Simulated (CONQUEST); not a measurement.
LaBiSe2O:

```
CELL_PARAMETERS angstrom
4.15404 0.00000 0.00000
0.00000 4.15404 0.00000
0.00000 0.00000 14.84367
ATOMIC_POSITIONS crystal
Bi 0.00000 0.50000 0.36734
Bi 0.50000 0.00000 0.63266
La 0.00000 0.50000 0.91834
La 0.50000 0.00000 0.08167
Se 0.00000 0.50000 0.60668
Se 0.50000 0.00000 0.39332
Se 0.00000 0.50000 0.18844
Se 0.50000 0.00000 0.81156
O 0.50000 0.50000 0.00000
O 0.00000 0.00000 0.00000
```

The cell comes from a database or a generator and needn't be the stable form of this composition.

Base run:

| Item | Value |
| --- | --- |
| Program | CONQUEST 1.3 |
| Functional | PBE |
| Potentials or basis | PseudoDojo NC PBE, SZ, grid cutoff 150 Ha |
| k mesh | 6 × 6 × 2 |
| Occupations | fermi-dirac, width 0.05 eV |
| Spin | no spin polarisation |

Its results: band gap on the k mesh 0.64 eV, indirect (least direct gap 0.83 eV); pressure 5.4 GPa; largest force 1.214 eV/Å.

Task: The run is repeated on the same cell with these changes: potentials or basis from PseudoDojo NC PBE, SZ, grid cutoff 150 Ha to PseudoDojo NC PBE, DZ, grid cutoff 150 Ha. What comes out?

Result: Band gap on the k mesh 0.58 eV, indirect (least direct gap 0.82 eV); pressure 3.6 GPa; largest force 0.803 eV/Å.

Caveats: the atomic basis is small; spin-orbit coupling is left out, which as a rule narrows the gap of such compounds by several tenths of an eV; the basis of atomic orbitals isn't converged, which shifts pressures, moduli and gaps; forces of over 1 eV/Å show positions far from the minimum, so gaps and moduli don't describe the material at rest (some runs).

A k mesh can miss the band edges.

Timing: of two timed runs behind this (PBE single point), the shorter took 4.6 min of wall time and the longer 9 min, on one thread of AMD EPYC 7R43 (Zen 3). Launch command: `OMP_NUM_THREADS=1 Conquest`. The hosts were shared, so the times are rough.
